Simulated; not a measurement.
ScF3 (started from an entry of an open crystallographic database), relaxed with r2SCAN. It is cubic, Pm-3m (No. 221); a = 4.030 Å in the conventional setting, 16.36 Å³ an atom. Around Sc lie 6 F at 2.01 Å; around F lie 2 Sc at 2.01 Å.

```yaml
crystal:
  lattice:
    - [2.84936, 1.64508, 2.32674]
    - [-2.84936, 1.64508, 2.32674]
    - [0.00000, -3.29016, 2.32674]
  atoms:
    - { symbol: Sc, position: [0.00000, 0.00000, 0.00000] }
    - { symbol: F, position: [0.50000, 0.00000, 0.00000] }
    - { symbol: F, position: [0.00000, 0.50000, 0.00000] }
    - { symbol: F, position: [0.00000, 0.00000, 0.50000] }
```

5 runs of the program on this cell differ in the functional (and in the settings that go with it). Levels are in eV from each run's valence top; v1 is the last filled band, c1 the first empty one.

Run A, mean stress 0.0 GPa (compression positive):

| point | v4 | v3 | v2 | v1 | c1 | c2 |
| --- | --- | --- | --- | --- | --- | --- |
| Γ | -0.57 | -0.52 | -0.52 | -0.52 | 6.98 | 6.98 |
| X | -1.09 | -0.68 | -0.53 | -0.53 | 7.02 | 7.82 |
| M | -1.07 | -0.91 | -0.91 | 0.00 | 7.86 | 7.86 |
| R | -2.16 | 0.00 | 0.00 | 0.00 | 8.51 | 8.51 |

Run B, mean stress -1.0 GPa (compression positive):

| point | v4 | v3 | v2 | v1 | c1 | c2 |
| --- | --- | --- | --- | --- | --- | --- |
| Γ | -0.60 | -0.51 | -0.51 | -0.51 | 10.12 | 10.12 |
| X | -1.13 | -0.72 | -0.53 | -0.53 | 10.17 | 11.03 |
| M | -1.11 | -0.96 | -0.96 | 0.00 | 11.08 | 11.08 |
| R | -2.25 | 0.00 | 0.00 | 0.00 | 11.81 | 11.81 |

Run C, mean stress -4.1 GPa (compression positive):

| point | v4 | v3 | v2 | v1 | c1 | c2 |
| --- | --- | --- | --- | --- | --- | --- |
| Γ | -0.58 | -0.54 | -0.54 | -0.54 | 6.15 | 6.15 |
| X | -1.15 | -0.70 | -0.54 | -0.54 | 6.19 | 7.04 |
| M | -1.13 | -0.94 | -0.94 | 0.00 | 7.08 | 7.08 |
| R | -2.25 | 0.00 | 0.00 | 0.00 | 7.75 | 7.75 |

Run D, mean stress +0.3 GPa (compression positive):

| point | v4 | v3 | v2 | v1 | c1 | c2 |
| --- | --- | --- | --- | --- | --- | --- |
| Γ | -0.60 | -0.51 | -0.51 | -0.51 | 9.59 | 9.59 |
| X | -1.13 | -0.72 | -0.53 | -0.53 | 9.64 | 10.51 |
| M | -1.11 | -0.95 | -0.95 | 0.00 | 10.55 | 10.55 |
| R | -2.25 | 0.00 | 0.00 | 0.00 | 11.28 | 11.28 |

Run E, mean stress -1.1 GPa (compression positive):

| point | v4 | v3 | v2 | v1 | c1 | c2 |
| --- | --- | --- | --- | --- | --- | --- |
| Γ | -0.62 | -0.50 | -0.50 | -0.50 | 12.36 | 12.36 |
| X | -1.14 | -0.74 | -0.53 | -0.53 | 12.41 | 13.32 |
| M | -1.13 | -0.98 | -0.98 | 0.00 | 13.37 | 13.37 |
| R | -2.29 | 0.00 | 0.00 | 0.00 | 14.16 | 14.16 |

Question: Match the runs to LDA, r2SCAN, DDH-PBE0, PBE0, r2SCAN0.

Answer: A is r2SCAN, B is r2SCAN0, C is LDA, D is PBE0, E is DDH-PBE0. In order of the gap: LDA 6.15, r2SCAN 6.98, PBE0 9.59, r2SCAN0 10.12, DDH-PBE0 12.36 eV.

No spin polarisation and no zero-point or thermal motion.

The stress of a hybrid is loosely converged in these runs.

The meshes of the hybrids are coarse, so their gaps aren't converged to the digits shown.

Timing: 9 timed runs behind this (inputs of 4 atoms) took 1.6 to 68 s of wall time each (median 15 s), on 2 threads (processor not recorded). Of these: LDA single point, 1.6 s; PBE band structure, 2.4 s; r2SCAN single point, 3.6 s; PBE relaxation, 33 s; PBE0 single point, 35 s; r2SCAN0 single point, 63 s. Launch command: `dft run input.yaml --threads 2 --pin off --max-ram 2211MiB --backend cpu --events-out ev --progress --plain --runs-dir out`. This isn't a like-for-like benchmark. The program was a development build.
